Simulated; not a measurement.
**ZrRu: strain and displacement**

```yaml
crystal:
  lattice:
    - [3.25000, 0.00000, 0.00000]
    - [0.00000, 3.25000, 0.00000]
    - [0.00000, 0.00000, 3.25000]
  atoms:
    - { symbol: Zr, position: [0.50000, 0.50000, 0.50000] }
    - { symbol: Ru, position: [0.00000, 0.00000, 0.00000] }
```

Atoms are numbered in the order listed.

The cell is COD entry 1539013, as deposited and not checked against the literature; nothing was relaxed.

The calculation used DFT, PBE, all-electron LAPW, scalar-relativistic.

Sampling and basis: a Γ-centred 13×13×13 k mesh, Fermi–Dirac smearing of 0.08 eV, basis error target 0.25 meV/atom, no spin polarisation.

The unchanged cell is at 3.53 GPa.

In a metal, stresses and small energies carry noise from the k mesh.

x, y and z are the Cartesian axes of the cell as listed; fractional coordinates follow a strain, and an engineering shear is twice the off-diagonal strain component.

With z strained by -3 % at fixed volume: energy change +18 meV/atom; stress change (xx, yy, zz, yz, xz, xy) -3.51, -3.51, 7.41, 0.00, 0.00, 0.00 GPa, compression positive.

(1) With this change (z strained by -1 % at fixed volume), what becomes of the energy and stress?

With atom 2 (Ru) moved by (0.1155, 0.1155, 0.1155) Å: energy change +63 meV/atom; stress change (xx, yy, zz, yz, xz, xy) 2.28, 2.28, 2.28, 0.65, 0.65, 0.65 GPa, compression positive; change of the force on Ru2 (-0.731, -0.731, -0.731) eV/Å.

(2) What force constant does this one finite step give for Ru2 along its displacement (all its periodic images move with it)?

Answers

(1) Energy change +2 meV/atom; stress change (xx, yy, zz, yz, xz, xy) -1.16, -1.16, 2.35, 0.00, 0.00, 0.00 GPa, compression positive.

(2) k = −ΔF·u/|u|² = 6.33 eV/Å², so the force pulls the atom back.

Cost: 4 timed runs behind this (inputs of 2 atoms) needed 49 s to 4 min of wall time each, on one thread of Arm Neoverse V1 or Intel Xeon Platinum 8488C (Sapphire Rapids). Launch command: `dft run input.yaml --threads 1 --pin off --max-ram 2048MiB --backend cpu --events-out ev --progress --plain --runs-dir out`. The hosts were shared, and the program was a development build.
